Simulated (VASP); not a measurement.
A run of VASP 6.6.1:

Contents of POSCAR:

```
PbAu2
1.0
    0.0000000000      3.9635000000      3.9635000000
    3.9635000000      0.0000000000      3.9635000000
    3.9635000000      3.9635000000      0.0000000000
Pb Au
2 4
Direct
    0.7500000000      0.7500000000      0.7500000000
    0.5000000000      0.5000000000      0.5000000000
    0.1250000000      0.6250000000      0.1250000000
    0.1250000000      0.1250000000      0.6250000000
    0.6250000000      0.1250000000      0.1250000000
    0.1250000000      0.1250000000      0.1250000000
```

File INCAR.step1:

```
  PREC = Accurate
  ENCUT = 520
  EDIFF = 1E-6
  ISMEAR = -1
  SIGMA = 0.05
  LREAL = F
  LASPH = T
  NELM = 80
  ALGO = Normal
  ISIF = 2
  LWAVE = F
  LCHARG = T
  LMAXMIX = 4
  GGA = PE
  NBANDS = 45
```

Contents of KPOINTS.step1:

```
regular mesh
0
Gamma
  6 6 6
```

File INCAR.step2:

```
  PREC = Accurate
  ENCUT = 520
  EDIFF = 1E-6
  ISMEAR = 0
  SIGMA = 0.05
  LREAL = F
  LASPH = T
  NELM = 80
  ALGO = Normal
  ISIF = 2
  LWAVE = F
  LCHARG = F
  LMAXMIX = 4
  GGA = PE
  NBANDS = 45
  ICHARG = 11
```

The input KPOINTS.step2:

```
path GXWKGLUWLK,UX
10
line-mode
reciprocal
 0.0000000000  0.0000000000  0.0000000000  G
 0.5000000000  0.0000000000  0.5000000000  X

 0.5000000000  0.0000000000  0.5000000000  X
 0.5000000000  0.2500000000  0.7500000000  W

 0.5000000000  0.2500000000  0.7500000000  W
 0.3750000000  0.3750000000  0.7500000000  K

 0.3750000000  0.3750000000  0.7500000000  K
 0.0000000000  0.0000000000  0.0000000000  G

 0.0000000000  0.0000000000  0.0000000000  G
 0.5000000000  0.5000000000  0.5000000000  L

 0.5000000000  0.5000000000  0.5000000000  L
 0.6250000000  0.2500000000  0.6250000000  U

 0.6250000000  0.2500000000  0.6250000000  U
 0.5000000000  0.2500000000  0.7500000000  W

 0.5000000000  0.2500000000  0.7500000000  W
 0.5000000000  0.5000000000  0.5000000000  L

 0.5000000000  0.5000000000  0.5000000000  L
 0.3750000000  0.3750000000  0.7500000000  K

 0.6250000000  0.2500000000  0.6250000000  U
 0.5000000000  0.0000000000  0.5000000000  X
```

Potentials or basis: VASP PAW PBE potentials, release 64 (Pb_d, Au).

The run is started by

```console
$ cat potpaw_PBE.64/Pb_d/POTCAR potpaw_PBE.64/Au/POTCAR > POTCAR
$ cp INCAR.step1 INCAR
$ cp KPOINTS.step1 KPOINTS
$ mpirun -np 1 vasp_std > vasp.out
$ cp INCAR.step2 INCAR
$ cp KPOINTS.step2 KPOINTS
$ mpirun -np 1 vasp_std > vasp.out
```

Hardware: 1 thread of Intel(R) Xeon(R) Platinum 8259CL CPU @ 2.50GHz (Skylake/Cascade Lake), on a shared host.

**Question.** How long does it take, and how much memory?

**Answer.** Run time: 6.8 min on 1 thread of Intel(R) Xeon(R) Platinum 8259CL CPU @ 2.50GHz (Skylake/Cascade Lake) (shared host), peak memory 0.55 GiB. Counts: scf iterations 8, k points 100.
